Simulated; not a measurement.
A relaxation computed with an electronic-structure code, from input to last step.

```yaml
crystal:
  lattice:
    - [-2.833365905, 2.833365905, 6.36926687]
    - [2.833365905, -2.833365905, 6.36926687]
    - [2.833365905, 2.833365905, -6.36926687]
  atoms:
    - { symbol: Ba, position: [0.25, 0.75, 0.5] }
    - { symbol: Ba, position: [0.5, 0.5, 0.0] }
    - { symbol: W, position: [0.75, 0.25, 0.5] }
    - { symbol: W, position: [0.0, 0.0, 0.0] }
    - { symbol: O, position: [0.15214477, 0.04689186, 0.35623995] }
    - { symbol: O, position: [0.69065191, 0.79590482, 0.64376005] }
    - { symbol: O, position: [0.05934809, 0.45409518, 0.85623995] }
    - { symbol: O, position: [0.54590482, 0.40214477, 0.60525291] }
    - { symbol: O, position: [0.20409518, 0.84785523, 0.89474709] }
    - { symbol: O, position: [0.95310814, 0.30934809, 0.10525291] }
    - { symbol: O, position: [0.79689186, 0.94065191, 0.39474709] }
    - { symbol: O, position: [0.59785523, 0.20310814, 0.14376005] }
basis:
  ecutwfc: 420
kpoints:
  mp_grid: { grid: [6, 6, 6] }
hamiltonian:
  xc: pbe
  hubbard: { sites: [{ species: W, l: d, u_eff: 6.2 }] }
scf:
  occupations: { method: gaussian, width: 0.02 }
output:
  forces: true
  stress: true
  eigenvalues: true
relax:
  adjacent_minimum: "off"
  f_tol: 0.01
  max_steps: 40
```

```bash
dft run input.yaml --threads 4 --pin off --max-ram 10240MiB --backend cpu --events-out ev --progress --plain --runs-dir out
```

Computed with DFT PBE+U, scalar-relativistic, plane waves, PAW.

Of 3 frames 3 are shown, positions in Å and forces in eV/Å; the SCF threshold varies from step to step.

```xyz
12
Lattice="-2.8334 2.8334 6.3693 2.8334 -2.8334 6.3693 2.8334 2.8334 -6.3693" Properties=species:S:1:pos:R:3:forces:R:3 pbc="T T T" step=1 free_energy_over_end_meV_per_atom=0.28
Ba    2.8334    0.0000    3.1846    0.0000    0.0000    0.0000
Ba    0.0000    0.0000    6.3693    0.0000    0.0000    0.0000
W     0.0000    2.8334    3.1846    0.0000    0.0000    0.0000
W     0.0000    0.0000    0.0000    0.0000    0.0000    0.0000
O     0.7111    1.3076   -1.0013    0.0834    0.1494   -0.0988
O     2.1222    1.5258    5.3680   -0.0834   -0.1494   -0.0988
O     3.5445    1.3076   -2.1834    0.0834    0.1494    0.0988
O     1.3076    2.1222    2.1834    0.1494   -0.0834   -0.0988
O     4.3592    0.7111    1.0013   -0.1494    0.0834    0.0988
O    -1.5258    2.1222    7.3705    0.1494   -0.0834    0.0988
O     1.5258    0.7111    8.5526   -0.1494    0.0834   -0.0988
O    -0.7111    1.5258    4.1859   -0.0834   -0.1494    0.0988
12
Lattice="-2.8334 2.8334 6.3693 2.8334 -2.8334 6.3693 2.8334 2.8334 -6.3693" Properties=species:S:1:pos:R:3:forces:R:3 pbc="T T T" step=2 free_energy_over_end_meV_per_atom=0.00
Ba    2.8334    0.0000    3.1846    0.0000    0.0000    0.0000
Ba    0.0000    0.0000    6.3693    0.0000    0.0000    0.0000
W     0.0000    2.8334    3.1846    0.0000    0.0000    0.0000
W     0.0000    0.0000    0.0000    0.0000    0.0000    0.0000
O     0.7167    1.3105   -1.0013   -0.0039   -0.0111    0.0035
O     2.1167    1.5229    5.3679    0.0039    0.0111    0.0035
O     3.5500    1.3105   -2.1833   -0.0039   -0.0111   -0.0035
O     1.3105    2.1167    2.1833   -0.0111    0.0039    0.0035
O     4.3563    0.7167    1.0013    0.0111   -0.0039   -0.0035
O    -1.5229    2.1167    7.3706   -0.0111    0.0039   -0.0035
O     1.5229    0.7167    8.5526    0.0111   -0.0039    0.0035
O    -0.7167    1.5229    4.1860    0.0039    0.0111   -0.0035
12
Lattice="-2.8334 2.8334 6.3693 2.8334 -2.8334 6.3693 2.8334 2.8334 -6.3693" Properties=species:S:1:pos:R:3:forces:R:3 pbc="T T T" step=3 free_energy_over_end_meV_per_atom=0.00
Ba    2.8334    0.0000    3.1846    0.0000    0.0000    0.0000
Ba    0.0000    0.0000    6.3693    0.0000    0.0000    0.0000
W     0.0000    2.8334    3.1846    0.0000    0.0000    0.0000
W     0.0000    0.0000    0.0000    0.0000    0.0000    0.0000
O     0.7203    1.3077   -1.0020   -0.0028    0.0047    0.0005
O     2.1131    1.5256    5.3672    0.0028   -0.0047    0.0005
O     3.5537    1.3077   -2.1826   -0.0028    0.0047   -0.0005
O     1.3077    2.1131    2.1826    0.0047    0.0028    0.0005
O     4.3590    0.7203    1.0020   -0.0047   -0.0028   -0.0005
O    -1.5256    2.1131    7.3713    0.0047    0.0028   -0.0005
O     1.5256    0.7203    8.5519   -0.0047   -0.0028    0.0005
O    -0.7203    1.5256    4.1867    0.0028   -0.0047   -0.0005
```

It took 28 s on 4 threads of Arm Neoverse V1, on a shared host, peak memory 1.1 GiB.

Spin–orbit coupling is left out, which can shift energies with elements as heavy as these.